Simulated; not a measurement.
Input and command of a plane-wave DFT calculation:

```yaml
crystal:
  lattice:
    - [10.561589037, -2.14235721, 0.0]
    - [10.561589037, 2.14235721, 0.0]
    - [-0.8735859836, 0.0, 7.3630367968]
  atoms:
    - { symbol: Bi, position: [0.090149, 0.090149, 0.70084842] }
    - { symbol: Bi, position: [0.59140165, 0.59140165, 0.19141601] }
    - { symbol: Bi, position: [0.41285727, 0.41285727, 0.80370268] }
    - { symbol: Bi, position: [0.9105973, 0.9105973, 0.30425411] }
    - { symbol: Te, position: [0.17502705, 0.17502705, 0.39124453] }
    - { symbol: Te, position: [0.82736249, 0.82736249, 0.6114682] }
    - { symbol: Te, position: [0.32689511, 0.32689511, 0.10653635] }
    - { symbol: Se, position: [0.00101824, 0.00101824, 0.00071554] }
    - { symbol: Se, position: [0.50219137, 0.50219137, 0.50145523] }
    - { symbol: Se, position: [0.66250153, 0.66250153, 0.88835693] }
basis:
  ecutwfc: 420
kpoints:
  mp_grid: { grid: [8, 8, 4] }
hamiltonian:
  xc: pbe
  dispersion: d3bj
scf:
  occupations: { method: gaussian, width: 0.02 }
output:
  forces: true
  stress: true
  eigenvalues: true
relax:
  adjacent_minimum: "off"
  f_tol: 0.02
  max_steps: 70
  cell: { stress_tol: 0.1 }
```

```bash
dft run input.yaml --threads 2 --pin off --max-ram 5120MiB --backend cpu --events-out ev --progress --plain --runs-dir out
```

Processor: AMD EPYC 9R14 (Zen 4), 2 threads, on a host shared with other jobs.

**Question.** Estimate time, memory and problem size.

**Answer.** About 8.6 min on 2 threads of AMD EPYC 9R14 (Zen 4) (shared host), peak memory 1.9 GiB. It solves 94 bands at 78 k points (the mesh reduced by the symmetry that the task leaves, which can be less than the crystal's) with about 6031 plane waves (on the last cell), in 40 SCF iterations over 6 ionic steps.